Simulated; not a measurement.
# V on a Ti site in TiO2

All numbers are calculated (PBEsol, collinear spin, no spin-orbit coupling; PAW set soft_2, 420 eV, k-mesh 2×2×2 shifted by half a step), not measured.

The relaxed host crystal (Kohn–Sham gap 2.11 eV over the whole zone):

```
Ti O
1.0
    -1.88440    1.88440    4.77915
     1.88440   -1.88440    4.77915
     1.88440    1.88440   -4.77915
Ti O
2 4
Cartesian
  0.0000 0.0000 0.0000
  0.0000 1.8844 2.3896
  0.0000 1.8844 4.3723
  0.0000 0.0000 1.9827
  0.0000 1.8844 0.4069
  0.0000 0.0000 7.5756
```

Supercell of 30 atoms, rows of the matrix [[0,1,2],[2,0,1],[-1,1,-1]] times the cell vectors; V on a Ti site at (0.000, 0.000, 0.000) in fractions of the cell above. Atoms are relaxed at the host's cell; charged cells sit in a uniform background.

The defect was relaxed in the charges +1, 0. Distances from the V atom (Å), by shell of the perfect crystal:

| shell | perfect crystal | state A | state B |
| --- | --- | --- | --- |
| 6 O | 1.95 (1.93 to 1.98) | 1.88 (1.86 to 1.91) | 1.91 (1.90 to 1.92) |

| state | moment of the cell (μB) | moment on V (μB) | gap of the cell on the mesh (eV) | carriers |
| --- | --- | --- | --- | --- |
| A | 0.00 | 0.00 | 1.87 | none in the bands |
| B | 1.00 | 0.62 | 0.13 | in a band of the host or near its edge |

On this mesh the host's own supercell has a gap of 2.33 eV.

Which state has which charge?

A has charge +1; B has charge 0.

At charge 0 a carrier lies in a band of the host or at its edge (levels aligned by the semicore states), so it isn't shown to be bound to the defect (semilocal functionals spread carriers too far and can miss a bound one), and no level is taken from that state.

Which charge does the defect take as the Fermi level crosses the gap?

No transition between neighbouring charges can be given. Lowest charge for a Fermi level at the valence band top: +1, at mid gap: +1 (among the charges +1, 0). With the Fermi level at the valence band top the state +1 costs 0.55 eV, and 1.61 eV with the Fermi level at mid gap, which lies 1.06 eV above the valence band top; atoms are taken from and to the elements' standard states.

No formation energy is given for the neutral state, since the neutral cell holds a carrier in a band.

Relaxed cell at charge +1:

```
TiO2 V_Ti charge 1
1.0
     5.6532    1.8844   -4.7792
    -1.8844    5.6532    4.7792
     1.8844   -5.6532    4.7792
V Ti O
1 9 20
Direct
  0.4000 0.8000 0.6000
  0.6005 0.1987 0.3998
  0.9989 0.0002 0.0008
  0.8011 0.6018 0.2013
  0.1995 0.3992 0.7982
  0.0993 0.4482 0.1477
  0.2995 0.8511 0.9518
  0.7007 0.6484 0.5489
  0.5005 0.2523 0.7516
  0.9000 0.0500 0.3500
  0.1109 0.6661 0.3673
  0.2980 0.0556 0.1561
  0.6891 0.8565 0.7553
  0.5020 0.4581 0.9577
  0.9000 0.2574 0.5574
  0.0050 0.2101 0.2104
  0.2030 0.6087 0.0046
  0.5970 0.4017 0.6057
  0.4000 0.0000 0.8000
  0.7950 0.8054 0.4051
  0.0995 0.2439 0.9419
  0.3012 0.6447 0.7339
  0.7005 0.4423 0.3444
  0.4988 0.0327 0.5435
  0.9000 0.8426 0.1426
  0.4000 0.6000 0.4000
  0.6003 0.9949 0.1899
  0.9959 0.7943 0.7913
  0.8041 0.3954 0.9983
  0.1997 0.1896 0.5946
```

Caveats: at charge +1: net starting moment lost; semilocal functionals make gaps too small, which shifts levels too; small supercell, so energies and levels can be off by tenths of an eV; the atoms kept the symmetry of the start, so a distorted state could lie lower.

Cost: 6 of the runs behind this took 4.5 s to 1.9 min of wall time each (median 60 s), on 8 threads of Arm Neoverse N1. For example: PBEsol single point (30 atoms), 4.5 s; PBEsol cell relaxation (6 atoms), 21 s; PBEsol phonon run, 1.7 min; PBEsol relaxation (2 runs, 30 atoms), 1.7 to 1.9 min each. Launch command: `dft run input.yaml --threads 8 --pin off --max-ram 16384MiB --backend cpu --events-out ev --progress --plain --runs-dir out`. This isn't a like-for-like benchmark. The machines were shared, and the program was a development build.
